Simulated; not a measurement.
**InPt3 (Yixunite): single point with PBEsol**

The system is InPt3 (Yixunite).

```
CELL_PARAMETERS angstrom
3.98800 0.00000 0.00000
0.00000 3.98800 0.00000
0.00000 0.00000 3.98800
ATOMIC_POSITIONS crystal
Pt 0.50603 0.98981 0.50909
Pt 0.99686 0.49858 0.50899
Pt 0.50158 0.50042 0.00604
In 0.00379 0.99800 0.98825
```

The cell isn't the ideal one: atoms moved at random, drawn with an rms of 0.05 Å.

* Program: an electronic-structure code
* Task: single point
* Functional: PBEsol
* Potentials or basis: built-in PAW
* Cutoff: 420 eV (not typed: the program's choice for these potentials)
* k mesh: 7 × 7 × 7
* Occupations: fermi-dirac, width 0.05 eV
* Spin: no spin polarisation

* Pressure: 1.4 GPa
* Largest force: 0.724 eV/Å
* Band gap on the k mesh: none (metal or under the smearing width)

Forces in eV/Å, atoms in the order of the input:
```
Pt  -0.239  0.414 -0.490
Pt   0.290 -0.238 -0.486
Pt  -0.101 -0.290  0.262
In   0.050  0.115  0.713
```

Stress tensor (GPa, compression positive):
```
 1.39 -0.11  0.06
-0.11  1.44 -0.02
 0.06 -0.02  1.41
```

Levels at points of the mesh, in eV from the Fermi level:
| k point | band 30 | band 31 | band 32 | band 33 | band 34 | band 35 | band 36 | band 37 | band 38 | band 39 |
| --- | --- | --- | --- | --- | --- | --- | --- | --- | --- | --- |
| (0.00, 0.00, 0.00) | 0.01 | 0.29 | 0.30 | 0.30 | 0.49 | 0.50 | 0.50 | 5.70 | 7.06 | 7.06 |

It took 19 s on 2 threads of Arm Neoverse V2 (shared host), peak memory 0.54 GiB.

Caveat: the PAW data sets come from PBE, with cores solved anew for the run's functional, which leaves a small shift of forces and pressure. The run has no spin-orbit coupling, so splittings on Pt are missing.
